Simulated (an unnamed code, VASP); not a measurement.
# One calculation of Nb, two programs

File INCAR:

```
PREC     = Accurate       # precision mode
ENCUT    = 600            # plane-wave cutoff, eV
EDIFF    = 1E-6           # SCF threshold, eV
ISMEAR   = 0              # smearing method
SIGMA    = 0.1            # smearing width, eV
LREAL    = F              # projectors in reciprocal space
LASPH    = T              # aspherical terms in the spheres
NELM     = 100            # most SCF steps
ALGO     = Fast           # electronic algorithm
ISIF     = 3              # what is computed and relaxed
LWAVE    = F              # write WAVECAR
LCHARG   = F              # write CHGCAR
GGA      = PE             # functional
IBRION   = 2              # ionic algorithm
NSW      = 80             # ionic steps
EDIFFG   = -0.05          # ionic threshold
```

KPOINTS

```
regular mesh
0
Gamma
  8 8 8
```

File POSCAR:

```
Nb
1.0
   -1.5722281536      1.5722281536      1.5722281536
    1.5722281536     -1.5722281536      1.5722281536
    1.5722281536      1.5722281536     -1.5722281536
Nb
1
Direct
    0.0000000000      0.0000000000      0.0000000000
```

Input for the unnamed code:

```yaml
crystal:
  lattice:
    - [-1.5722281536, 1.5722281536, 1.5722281536]
    - [1.5722281536, -1.5722281536, 1.5722281536]
    - [1.5722281536, 1.5722281536, -1.5722281536]
  atoms:
    - { symbol: Nb, position: [0.0, 0.0, 0.0] }
basis:
  ecutwfc: 420
kpoints:
  mp_grid: { grid: [8, 8, 8] }
hamiltonian:
  xc: pbe
scf:
  occupations: { method: gaussian, width: 0.1 }
output:
  forces: true
  stress: true
  eigenvalues: true
relax:
  adjacent_minimum: "off"
  f_tol: 0.05
  max_steps: 60
  cell: { stress_tol: 0.5 }
```

Alike in both runs: task relaxation of cell and atoms; functional PBE; k mesh 8 × 8 × 8; occupations gaussian, width 0.1 eV; no spin polarisation.

|  | VASP | unnamed code |
| --- | --- | --- |
| version | VASP 6.6.1 | unnamed code |
| potentials or method | VASP PAW PBE potentials, release 64 (Nb_sv) | scalar-relativistic, plane waves, PAW |
| plane-wave cutoff (eV) | 600 | 420 |
| valence electrons in the cell | 13 | 13 |

VASP gave:

* gap on the k mesh at the Fermi level, each at its own relaxed structure (eV): none
* relaxed volume (Å³/atom): 18.16
* relaxed cell length with the largest relative difference (Å): 2.868
* energy change over the relaxation (meV/atom): -264

Problem. What did the unnamed code give for the same quantities?

Solution. gap on the k mesh at the Fermi level, each at its own relaxed structure (eV): none; relaxed volume (Å³/atom): 18.13; relaxed cell length with the largest relative difference (Å): 2.866; energy change over the relaxation (meV/atom): -270.

A gap of «none» marks a metal or a gap that the smearing closes.

Caveats: the volume moved by over 15 % (VASP). Zero-point motion and thermal expansion aren't in these numbers. PBE usually gives volumes a little too large and moduli too small.

Time and hardware:

- unnamed code: 1.2 s of wall time on 1 thread of an Intel Xeon 6975P-C (Granite Rapids), started by `dft run input.yaml --threads 1 --pin off --max-ram 2560MiB --backend cpu --events-out ev --progress --plain --runs-dir out`.

Each run was timed once on a shared host, so it is rough. The unnamed code's time covers its whole relaxation, of 4 steps. The unnamed code was a development build. These times show the scale of the cost.
